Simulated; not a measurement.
The system is ZrS.

```xyz
2
Lattice="0.0000 2.6250 2.6250 2.6250 0.0000 2.6250 2.6250 2.6250 0.0000" Properties=species:S:1:pos:R:3 pbc="T T T"
Zr    0.0000    0.0000    0.0000
S     2.6250    2.6250    2.6250
```

Below is the output of the program for this cell. Logs are shortened: lines on timing, memory, paths and dates and some standing lists are left out, and cuts for length are marked.

```text
Warning: RAYON_NUM_THREADS=1 ignored (pool sized by the plan → 1); use --threads N
LAPW: plane waves up to 7.455 Å⁻¹, error target 1.0e-3 eV per atom; small_component_spin mean_spin; S in spheres of 1.184 Å, 14 of its electrons in bands, Dirac shells []; Zr in spheres of 1.441 Å, 28 of its electrons in bands, Dirac shells [] (how accurate: hamiltonian.pseudopotentials.lapw.basis_error, Limitations)
Engine: dft, aarch64-unknown-linux-gnu
Pseudopotentials: kind: all_electron
Pseudopotential: Zr, LAPW, valence charge 28, lapw/all_electron/scalar/gaussian/Zr, Koelling and Harmon's equation, gaussian nucleus
Pseudopotential: S, LAPW, valence charge 14, lapw/all_electron/scalar/gaussian/S, Koelling and Harmon's equation, gaussian nucleus
Functional definition: PBE
  parameter kappa = 0.804
  parameter beta = 0.06672455060314922
  exchange = pbe_x(kappa = kappa, mu = beta*pi^2/3)
  correlation = pbe_c(beta = beta)
Crystal: 2 atoms, lattice volume = 36.176 Å³
Basis set: ecut = 211.75731412048106 eV, 259 PW (Γ), exchange–correlation at level 2
Bands: 26, of which v1, the nominal top of the filled ones, is band 21 counted from 1 (20 counted from 0)
Symmetry: 48 space group operations
Space group: Fm-3m (ITA 225), of the structure as read, at distance tolerance 3.3e-5 Å
k-points: 35 of 729
Non-local potential: Zr, projectors of the file, none
Non-local potential: S, projectors of the file, none
Initial density: superposition of atomic densities (chi_scale 0.1, normalization cell, long waves kept (reshape's long-wave potential 0.00 eV rms))
Initial wavefunctions: plane waves of lowest kinetic energy (no species holds an atomic orbital)
Functional: x = pbe(κ = 0.804, μ = 0.2195149727645171), c = pbe(β = 0.06672455060314922)
iter 1 solved again at ethr=1.04e-3 eV; its pass at ethr=1.00e-1 eV (dr2=4.39e-1 eV) is discarded
SCF iter   1: F=—  HF=-108792.714718 eV  |F-HF|=—  |Δ(HF+E_count)|=         —  Δρ=2.60e-2  dr2=4.40e-1  ethr=1.04e-3  ⟨swp⟩=2.0  Hψ=5799  notcnv=0
preconditioner: auto → none  [insulator: Δε(μ)=0.118 eV  Ē_g=9.657 eV  σ=0.020 eV  W_gap=0.67  n_scr=14 (ndim 8)  ℏωp=19.5 eV  f_vac=0.000  D(μ)=3.40/eV (n_scr^D=50)  ε∞_Penn≈5.1]
iter 2 solved again at ethr=4.87e-5 eV; its pass at ethr=1.04e-3 eV (dr2=2.05e-2 eV) is discarded
SCF iter   2: F=—  HF=-108792.589398 eV  |F-HF|=—  |Δ(HF+E_count)|=   1.25e-1  Δρ=7.14e-3  dr2=2.05e-2  ethr=4.87e-5  ⟨swp⟩=2.0  Hψ=4914  notcnv=0
SCF iter   3: F=—  HF=-108792.564196 eV  |F-HF|=—  |Δ(HF+E_count)|=   2.52e-2  Δρ=3.75e-3  dr2=6.84e-3  ethr=4.87e-5  ⟨swp⟩=2.8  Hψ=2955  notcnv=0
SCF iter   4: F=—  HF=-108792.564830 eV  |F-HF|=—  |Δ(HF+E_count)|=         —  Δρ=3.88e-4  dr2=4.38e-5  ethr=1.63e-5  ⟨swp⟩=2.0  Hψ=2737  notcnv=0
the basis was enlarged: its passes take 240.8 KiB over the memory plan, 1 of 1 planned eigensolver slots
SCF iter   5: F=—  HF=-108792.564861 eV  |F-HF|=—  |Δ(HF+E_count)|=   3.19e-5  Δρ=4.02e-5  dr2=3.85e-7  ethr=1.04e-7  ⟨swp⟩=2.5  Hψ=2758  notcnv=0
SCF iter   6: F=-108792.564862 eV  HF=-108792.564862 eV  |F-HF|=6.16e-9  |Δ(HF+E_count)|=   9.27e-7  Δρ=6.03e-6  dr2=8.70e-9  ethr=9.16e-10  ⟨swp⟩=3.0  Hψ=2841  notcnv=0
SCF 1 converged in 6 iterations: F = -108792.564862 eV  dr2 = 8.70e-9
SCF converged after 6 iterations
Free energy (F): -108792.564862 eV
Harris-Foulkes:  -108792.564862 eV  (|F-HF|=6.16e-9)
Internal energy: -108792.564185 eV  (E = F + TS)
E sigma→0 (E₀):  -108792.564524 eV
Entropy (-TS):   -0.000677 eV (-0.339 meV/atom)
Fermi energy:    16.185159 eV
--- Per-component energies (eV) ---
  E_band       = -4560.859037
  E_kinetic    = 112060.244098
  E_xc         = -3811.369527
  E_electrostatic = -217041.438757  (all electrons and nuclei)
  E_smearing   = -0.000677  (= −TS)
  E_closure    = 0.000000  (closes the sum)
  E_atoms      = -108778.393982  (free atoms, spherical and without spin; not in F)
  Σ components = -108792.564862   (vs F -108792.564862, Δ=0.00e0)
  Basis errors (estimates in eV, not in F): energy 3.5e-4 per atom: plane waves 3.0e-4 (1.7e-4 summed), levels above the bands 0.0e0, relativity 8.6e-8, radial functions 4.6e-5, core shells 2.9e-7; eigenvalues (radial functions only) 2.0e-6; not estimated: angular momenta, meshes, grids; target (lapw.basis_error) 1.0e-3; muffin-tin radii S 1.184 Å, Zr 1.441 Å
--- Forces (eV/Å), atoms counted from 1 ---
  atom   1  Zr    -0.00000000    -0.00000000    -0.00000000
  atom   2  S      0.00000000     0.00000000     0.00000000
  max |Σ_I F_I| component: 6.57e-31 eV/Å
--- Stress (GPa, compression-positive) ---
       -1.664023       0.000000       0.000000
        0.000000      -1.664023      -0.000000
        0.000000      -0.000000      -1.664023
  P = ⅓ Tr σ = -1.6640 GPa (-16.640 kbar)
--- Band table (eV; the first three rows and the last of 35) ---
  k-point 0: bands = ["-296.7009", "-296.7009", "-296.7009", "-191.2094", "-153.8614", "-153.8614", "-153.8494", "-153.8494", "-153.8494", "-135.9830", "-135.9830", "-135.9830", "-33.8002", "-11.7666", "-11.7666", "-11.7666", "0.3489", "12.6598", "12.6598", "12.6598", "14.8669", "14.8669", "14.8669", "15.5366", "15.5366", "18.0702"]
  k-point 1: bands = ["-296.7009", "-296.7009", "-296.7009", "-191.2094", "-153.8614", "-153.8614", "-153.8494", "-153.8494", "-153.8494", "-135.9830", "-135.9830", "-135.9830", "-33.7972", "-11.8084", "-11.7702", "-11.7702", "0.5022", "11.8194", "12.1199", "12.1199", "15.1252", "15.1252", "15.1627", "16.2977", "16.2977", "18.7533"]
  k-point 2: bands = ["-296.7009", "-296.7009", "-296.7009", "-191.2094", "-153.8614", "-153.8614", "-153.8494", "-153.8494", "-153.8494", "-135.9830", "-135.9830", "-135.9830", "-33.7896", "-11.9119", "-11.7792", "-11.7792", "0.9131", "10.3656", "11.2721", "11.2721", "15.6022", "15.7565", "15.7565", "17.8975", "17.8975", "20.0918"]
  k-point 34: bands = ["-296.7009", "-296.7009", "-296.7009", "-191.2094", "-153.8614", "-153.8614", "-153.8494", "-153.8494", "-153.8494", "-135.9830", "-135.9830", "-135.9830", "-33.7669", "-11.9789", "-11.9363", "-11.8751", "1.4998", "9.8138", "10.3872", "10.4087", "15.7865", "16.7199", "17.9996", "18.5261", "18.8421", "23.0331"]
```

Problem. Write the input and the command behind it.

Solution. Single point with PBE, no spin polarisation. The files as run (others can give the same):

input.yaml
```yaml
crystal:
  lattice:
    - [0.0, 2.625, 2.625]
    - [2.625, 0.0, 2.625]
    - [2.625, 2.625, 0.0]
  atoms:
    - { symbol: Zr, position: [0.0, 0.0, 0.0] }
    - { symbol: S, position: [0.5, 0.5, 0.5] }
kpoints:
  mp_grid: { grid: [9, 9, 9] }
scf:
  occupations: { method: gaussian, width: 0.02 }
hamiltonian:
  xc: pbe
  pseudopotentials: { kind: all_electron, lapw: { basis_error: 0.001 } }
output:
  forces: true
  stress: true
  eigenvalues: true
```

Potentials or basis: all-electron LAPW, scalar-relativistic.
Run with:
```sh
$ dft run input.yaml --threads 1 --pin off --max-ram 3072MiB --backend cpu --events-out ev --progress --plain --runs-dir out
```

Time and hardware: the PBE single point behind this (2 atoms in its input) took 4.8 s of wall time on one thread of Arm Neoverse V2, with a peak memory of 0.27 GiB. The host was shared, so the time is rough. The program was a development build.
